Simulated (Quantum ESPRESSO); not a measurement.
# TiW (Cmmm) in Quantum ESPRESSO: notebook, part 2 of 3

Quantum ESPRESSO 7.5. Earlier steps stand in the parts before.

### 3 Phonons, PBEsol, target pressure 5 GPa, at which the enthalpy is minimised

The input, pw.in:

```
&CONTROL
  calculation = 'scf'
  prefix = 'pwscf'
  outdir = './tmp'
  pseudo_dir = './pseudo'
  tprnfor = .true.
  tstress = .true.
  disk_io = 'low'
/
&SYSTEM
  ibrav = 0
  celldm(1) = 8
  nat = 2
  ntyp = 2
  ecutwfc = 56
  ecutrho = 448
  nbnd = 20
  occupations = 'smearing'
  smearing = 'mv'
  degauss = 0.01469973
/
&ELECTRONS
  conv_thr = 4d-10
  electron_maxstep = 120
  mixing_beta = 0.5
/
ATOMIC_SPECIES
W    183.8400 w_pbesol_v1.2.uspp.F.UPF
Ti    47.8670 ti_pbesol_v1.4.uspp.F.UPF
CELL_PARAMETERS alat
  0.3764630229636  -0.5325801764150   0.0000000000000
  0.3764630229636   0.5325801764150   0.0000000000000
  0.0000000000000   0.0000000000000   1.0554396311246
ATOMIC_POSITIONS crystal
W      0.5000000000    0.5000000000    0.5000000000
Ti     0.0000000000    0.0000000000    0.0000000000
K_POINTS automatic
7 7 4 0 0 0
```

The input, relax.in:

```
&CONTROL
  calculation = 'vc-relax'
  prefix = 'pwscf'
  outdir = './tmp'
  pseudo_dir = './pseudo'
  tprnfor = .true.
  tstress = .true.
  disk_io = 'low'
  nstep = 40
  forc_conv_thr = 0.0001
  etot_conv_thr = 1d-06
/
&SYSTEM
  ibrav = 0
  celldm(1) = 8
  nat = 2
  ntyp = 2
  ecutwfc = 56
  ecutrho = 448
  nbnd = 20
  occupations = 'smearing'
  smearing = 'mv'
  degauss = 0.01469973
/
&ELECTRONS
  conv_thr = 4d-10
  electron_maxstep = 120
  mixing_beta = 0.5
/
&IONS
  ion_dynamics = 'bfgs'
/
&CELL
  cell_dynamics = 'bfgs'
  press = 50
  press_conv_thr = 0.2
/
ATOMIC_SPECIES
W    183.8400 w_pbesol_v1.2.uspp.F.UPF
Ti    47.8670 ti_pbesol_v1.4.uspp.F.UPF
CELL_PARAMETERS alat
  0.3764630229636  -0.5325801764150   0.0000000000000
  0.3764630229636   0.5325801764150   0.0000000000000
  0.0000000000000   0.0000000000000   1.0554396311246
ATOMIC_POSITIONS crystal
W      0.5000000000    0.5000000000    0.5000000000
Ti     0.0000000000    0.0000000000    0.0000000000
K_POINTS automatic
7 7 4 0 0 0
```

The input, scf2.in:

```
&CONTROL
  calculation = 'scf'
  prefix = 'pwscf'
  outdir = './tmp'
  pseudo_dir = './pseudo'
  tprnfor = .true.
  tstress = .true.
  disk_io = 'low'
/
&SYSTEM
  ibrav = 0
  celldm(1) = 8
  nat = 2
  ntyp = 2
  ecutwfc = 56
  ecutrho = 448
  nbnd = 20
  occupations = 'smearing'
  smearing = 'mv'
  degauss = 0.01469973
/
&ELECTRONS
  conv_thr = 1d-13
  electron_maxstep = 120
  mixing_beta = 0.5
  startingpot = 'file'
  startingwfc = 'file'
/
ATOMIC_SPECIES
W    183.8400 w_pbesol_v1.2.uspp.F.UPF
Ti    47.8670 ti_pbesol_v1.4.uspp.F.UPF
CELL_PARAMETERS alat
  0.3653219570012  -0.5322316069354   0.0000000000000
  0.3653219570012   0.5322316069354   0.0000000000000
  0.0000000000000   0.0000000000000   1.0333843197194
ATOMIC_POSITIONS crystal
W      0.5000000000    0.5000000000    0.5000000000
Ti     0.0000000000    0.0000000000    0.0000000000
K_POINTS automatic
7 7 4 0 0 0
```

The input, ph.in:

```
phonons of TiW
&INPUTPH
  prefix = 'pwscf'
  outdir = './tmp'
  tr2_ph = 1d-18
  fildyn = 'dyn'
  niter_ph = 90
  alpha_mix(1) = 0.4
/
0.0000000000 0.0000000000 0.0000000000
```

The input, dynmat.in:

```
&INPUT
  fildyn = 'dyn'
  asr = 'crystal'
  filout = 'dynmat.disp'
  fileig = 'dynmat.eig'
/
```

Potentials or basis: GBRV 1.5 PBEsol.

The run is started by

```bash
$ OMP_NUM_THREADS=1 pw.x -in pw.in > pw.out
$ OMP_NUM_THREADS=1 pw.x -in relax.in > relax.out
$ OMP_NUM_THREADS=1 pw.x -in scf2.in > scf2.out
$ OMP_NUM_THREADS=1 ph.x -in ph.in > ph.out
$ OMP_NUM_THREADS=1 dynmat.x -in dynmat.in > dynmat.out
```

pw.out:

```text
This program is part of the open-source Quantum ESPRESSO suite
     for quantum simulation of materials; please cite
         "P. Giannozzi et al., J. Phys.:Condens. Matter 21 395502 (2009);
         "P. Giannozzi et al., J. Phys.:Condens. Matter 29 465901 (2017);
         "P. Giannozzi et al., J. Chem. Phys. 152 154105 (2020);
     in publications or presentations arising from this work. More details at

     Message from routine setup:
     using ibrav=0 with symmetry is DISCOURAGED, use correct ibrav instead

     G-vector sticks info
     --------------------
     sticks:   dense  smooth     PW     G-vecs:    dense   smooth      PW
     Sum         917     467    143                34745    12243    2161

     Using Slab Decomposition

     bravais-lattice index     =            0
     lattice parameter (alat)  =       8.0000  a.u.
     unit-cell volume          =     216.6909 (a.u.)^3
     number of atoms/cell      =            2
     number of atomic types    =            2
     number of electrons       =        26.00
     number of Kohn-Sham states=           20
     kinetic-energy cutoff     =      56.0000  Ry
     charge density cutoff     =     448.0000  Ry
     scf convergence threshold =      4.0E-10
     mixing beta               =       0.5000
     number of iterations used =            8  plain     mixing
     Exchange-correlation= SLA  PW   PSX  PSC
                           (   1   4  10   8   0   0   0)

     celldm(1)=   8.000000  celldm(2)=   0.000000  celldm(3)=   0.000000
     celldm(4)=   0.000000  celldm(5)=   0.000000  celldm(6)=   0.000000

     crystal axes: (cart. coord. in units of alat)
               a(1) = (   0.376463  -0.532580   0.000000 )
               a(2) = (   0.376463   0.532580   0.000000 )
               a(3) = (   0.000000   0.000000   1.055440 )

     reciprocal axes: (cart. coord. in units 2 pi/alat)
               b(1) = (  1.328152 -0.938826  0.000000 )
               b(2) = (  1.328152  0.938826 -0.000000 )
               b(3) = ( -0.000000  0.000000  0.947472 )

     PseudoPot. # 1 for W  read from file:
     w_pbesol_v1.2.uspp.F.UPF
     Pseudo is Ultrasoft + core correction, Zval = 14.0
     Generated by new atomic code, or converted to UPF format
     Using radial grid of  923 points,  8 beta functions with:
                l(1) =   0
                l(2) =   0
                l(3) =   0
                l(4) =   1
                l(5) =   1
                l(6) =   2
                l(7) =   2
                l(8) =   3
     Q(r) pseudized with  6 coefficients,  rinner =    1.350   1.350   1.350
                                                       1.350   1.350   1.350
                                                       1.350

     PseudoPot. # 2 for Ti read from file:
     ti_pbesol_v1.4.uspp.F.UPF
     Pseudo is Ultrasoft + core correction, Zval = 12.0
     Generated by new atomic code, or converted to UPF format
     Using radial grid of  851 points,  6 beta functions with:
                l(1) =   0
                l(2) =   0
                l(3) =   1
                l(4) =   1
                l(5) =   2
                l(6) =   2
     Q(r) pseudized with  6 coefficients,  rinner =    1.000   1.000   1.000
                                                       1.000   1.000

     atomic species   valence    mass     pseudopotential
     W                14.00   183.84000     W ( 1.00)
     Ti               12.00    47.86700     Ti( 1.00)

      8 Sym. Ops., with inversion, found

   Cartesian axes

     site n.     atom                  positions (alat units)
         1        W      tau(   1) = (   0.3764630   0.0000000   0.5277198  )
         2        Ti     tau(   2) = (   0.0000000   0.0000000   0.0000000  )

     number of k points=    48  Marzari-Vanderbilt smearing, width (Ry)=  0.0147
                       cart. coord. in units 2pi/alat
        k(    1) = (   0.0000000   0.0000000   0.0000000), wk =   0.0102041
        k(    2) = (   0.0000000   0.0000000   0.2368681), wk =   0.0204082
        k(    3) = (   0.0000000   0.0000000  -0.4737362), wk =   0.0102041
        k(    4) = (   0.1897360   0.1341180   0.0000000), wk =   0.0408163
        k(    5) = (   0.1897360   0.1341180   0.2368681), wk =   0.0816327
        k(    6) = (   0.1897360   0.1341180  -0.4737362), wk =   0.0408163
[... 40 lines left out ...]
        k(   47) = (  -0.0000000  -0.8047078   0.2368681), wk =   0.0408163
        k(   48) = (  -0.0000000  -0.8047078  -0.4737362), wk =   0.0204082

     Dense  grid:    34745 G-vectors     FFT dimensions: (  36,  36,  60)

     Smooth grid:    12243 G-vectors     FFT dimensions: (  25,  25,  45)

     Check: negative core charge=   -0.000002

     Initial potential from superposition of free atoms

     starting charge      24.8996, renormalised to      26.0000

     negative rho (up, down):  6.645E-02 0.000E+00
     Starting wfcs are   23 randomized atomic wfcs

     Self-consistent Calculation

     iteration #  1     ecut=    56.00 Ry     beta= 0.50
     Davidson diagonalization with overlap
     ethr =  1.00E-02,  avg # of iterations =  2.5

     negative rho (up, down):  6.355E-02 0.000E+00

     total energy              =    -275.57083359 Ry
     estimated scf accuracy    <       4.55433859 Ry

     iteration #  2     ecut=    56.00 Ry     beta= 0.50
     Davidson diagonalization with overlap
     ethr =  1.00E-02,  avg # of iterations =  3.7

     negative rho (up, down):  6.679E-02 0.000E+00

     total energy              =    -277.58874882 Ry
     estimated scf accuracy    <      13.30103587 Ry

     iteration #  3     ecut=    56.00 Ry     beta= 0.50
     Davidson diagonalization with overlap
     ethr =  1.00E-02,  avg # of iterations =  2.4

     negative rho (up, down):  6.684E-02 0.000E+00

     total energy              =    -278.50590250 Ry
     estimated scf accuracy    <       1.67839422 Ry

     iteration #  4     ecut=    56.00 Ry     beta= 0.50
     Davidson diagonalization with overlap
     ethr =  6.46E-03,  avg # of iterations =  1.0
[... 100 lines left out ...]
     negative rho (up, down):  6.724E-02 0.000E+00

     total energy              =    -278.19600193 Ry
     estimated scf accuracy    <          5.4E-09 Ry

     iteration # 16     ecut=    56.00 Ry     beta= 0.50
     Davidson diagonalization with overlap
     ethr =  2.07E-11,  avg # of iterations =  2.4

     negative rho (up, down):  6.723E-02 0.000E+00

     total energy              =    -278.19600193 Ry
     estimated scf accuracy    <          2.7E-09 Ry

     iteration # 17     ecut=    56.00 Ry     beta= 0.50
     Davidson diagonalization with overlap
     ethr =  1.05E-11,  avg # of iterations =  2.1

     negative rho (up, down):  6.723E-02 0.000E+00

     End of self-consistent calculation

          k = 0.0000 0.0000 0.0000 (  1525 PWs)   bands (ev):

   -55.5173 -38.2169 -19.7960 -19.3857 -19.1914 -14.4861 -14.3217 -14.2229
    10.1653  13.7752  15.7974  18.1658  18.3080  18.5094  19.3468  20.7555
    20.8105  20.8491  21.4333  23.4463

          k = 0.0000 0.0000 0.2369 (  1528 PWs)   bands (ev):

   -55.5172 -38.2178 -19.7748 -19.3838 -19.1914 -14.5248 -14.3264 -14.2228
    10.6938  13.8547  15.9416  17.8979  18.2640  18.4553  18.7321  20.4169
    20.7076  20.8223  21.2686  22.3277

          k = 0.0000 0.0000-0.4737 (  1552 PWs)   bands (ev):

   -55.5172 -38.2187 -19.7532 -19.3818 -19.1913 -14.5637 -14.3312 -14.2228
    11.4387  13.7429  16.1185  16.9639  17.9893  18.2774  20.1785  20.2181
    20.3738  20.4258  20.8791  21.0662

          k = 0.1897 0.1341 0.0000 (  1516 PWs)   bands (ev):

   -55.5057 -38.2003 -19.7681 -19.5000 -19.2559 -14.4835 -14.4113 -14.2615
    10.8279  14.2928  15.9226  17.7446  18.1613  18.4692  18.9043  20.4268
    20.6342  20.8973  21.7340  24.4946

          k = 0.1897 0.1341 0.2369 (  1525 PWs)   bands (ev):

   -55.5057 -38.2010 -19.7530 -19.5008 -19.2557 -14.5129 -14.4085 -14.2619
    11.3288  14.3388  16.0428  17.2783  17.7857  18.2033  19.3566  20.2343
    20.4756  20.9179  21.4634  23.1810
[... 237 lines left out ...]
   -55.4139 -38.0710 -20.1656 -19.8284 -19.5816 -14.9031 -14.6320 -14.4158
    14.3497  15.1770  16.3686  16.6356  17.1035  17.5608  20.5214  20.5753
    21.7631  22.3551  26.4147  26.8004

          k =-0.0000-0.8047 0.0000 (  1534 PWs)   bands (ev):

   -55.4156 -38.0731 -20.1723 -19.7904 -19.6009 -14.8985 -14.5963 -14.3859
    13.2746  14.2342  14.6096  16.2920  18.6917  20.8990  21.3879  21.7717
    22.1315  22.8315  23.2903  26.7356

          k =-0.0000-0.8047 0.2369 (  1537 PWs)   bands (ev):

   -55.4155 -38.0735 -20.1708 -19.7879 -19.5909 -14.9019 -14.6026 -14.4058
    13.6089  14.5437  15.1624  16.8695  17.5995  20.0745  20.9524  21.0356
    22.0314  22.5352  23.3315  24.9570

          k =-0.0000-0.8047-0.4737 (  1538 PWs)   bands (ev):

   -55.4155 -38.0739 -20.1693 -19.7853 -19.5810 -14.9054 -14.6089 -14.4258
    13.9977  15.0208  16.1964  16.4521  18.1137  19.0824  19.0944  19.7370
    22.0197  23.2849  23.5740  24.3995

     the Fermi energy is    17.8175 ev

!    total energy              =    -278.19600193 Ry
     estimated scf accuracy    <          1.4E-10 Ry
     smearing contrib. (-TS)   =      -0.00050210 Ry
     internal energy E=F+TS    =    -278.19549983 Ry

     The total energy is F=E-TS. E is the sum of the following terms:
     one-electron contribution =     -53.12375764 Ry
     hartree contribution      =      39.13511461 Ry
     xc contribution           =     -58.91632183 Ry
     ewald contribution        =    -205.29053497 Ry

     convergence has been achieved in  17 iterations

     negative rho (up, down):  6.723E-02 0.000E+00

     Forces acting on atoms (cartesian axes, Ry/au):

     atom    1 type  1   force =     0.00000000    0.00000000    0.00000000
     atom    2 type  2   force =     0.00000000    0.00000000    0.00000000

     Total force =     0.000000     Total SCF correction =     0.000000

     Computing stress (Cartesian axis) and pressure

     negative rho (up, down):  6.723E-02 0.000E+00
          total   stress  (Ry/bohr**3)                   (kbar)     P=      -54.39
  -0.00051521  -0.00000000   0.00000000          -75.79       -0.00        0.00
  -0.00000000  -0.00021415   0.00000000           -0.00      -31.50        0.00
   0.00000000   0.00000000  -0.00037983            0.00        0.00      -55.87

=------------------------------------------------------------------------------=
   JOB DONE.
=------------------------------------------------------------------------------=
```

Wall time 12 min (1 thread of Arm Neoverse V1, shared host); peak memory 0.3 GiB.

Results:

```
Free energy                            : -3785.0607 eV
Relaxed volume                         : 15.24 Å³/atom
Relaxed cell                           : a = 2.733 Å, b = 2.733 Å, c = 4.375 Å, α = 90.00°, β = 90.00°, γ = 111.07°
Space group after relaxing (to 0.05 Å) : Cmmm (No. 65)
Pressure after relaxing                : 5.0 GPa
Band gap on the k mesh                 : none (metal or under the smearing width)
Highest phonon frequency at Γ          : 271 cm⁻¹
```

Step by step:
| step | energy change (eV) | largest force (eV/Å) | pressure (GPa) | volume (Å³) |
| --- | --- | --- | --- | --- |
| 1 | 0.0000 | 0.0000 | -5.44 | 32.11 |
| 2 | -0.0042 | 0.0000 | 5.78 | 30.43 |
| 3 | -0.0092 | 0.0000 | 5.22 | 30.49 |
| 4 | -0.0112 | 0.0000 | 5.05 | 30.48 |
| 5 | -0.0114 | 0.0000 | 5.00 | 30.49 |
| 6 | -0.0115 | 0.0000 | 4.99 | 30.49 |
| 7 | -0.0114 | 0.0000 | 4.99 | 30.49 |

Final structure:
```yaml
crystal:
  lattice:
    - [1.54656, -2.25316, 0.00000]
    - [1.54656, 2.25316, 0.00000]
    - [0.00000, 0.00000, 4.37475]
  atoms:
    - { symbol: W, position: [0.50000, 0.50000, 0.50000] }
    - { symbol: Ti, position: [0.00000, 0.00000, 0.00000] }
```

Phonon frequencies in cm⁻¹ (negative: imaginary):
```tsv
q point	frequencies
(0.000, 0.000, 0.000)	-8 -8 -7 153 226 271
```

Optical modes at Γ, degenerate ones joined:
```csv
cm⁻¹,components,symmetry,active in
153,1,B3u,IR
226,1,B2u,IR
271,1,B1u,IR
```

Caveat: the k mesh is coarse; the mesh is thin for the phonons of a metal; the cell is more than 3 GPa from zero pressure, which shifts response properties. Spin-orbit coupling is left out, which matters for the levels of W.

[end of part 2 of 3]
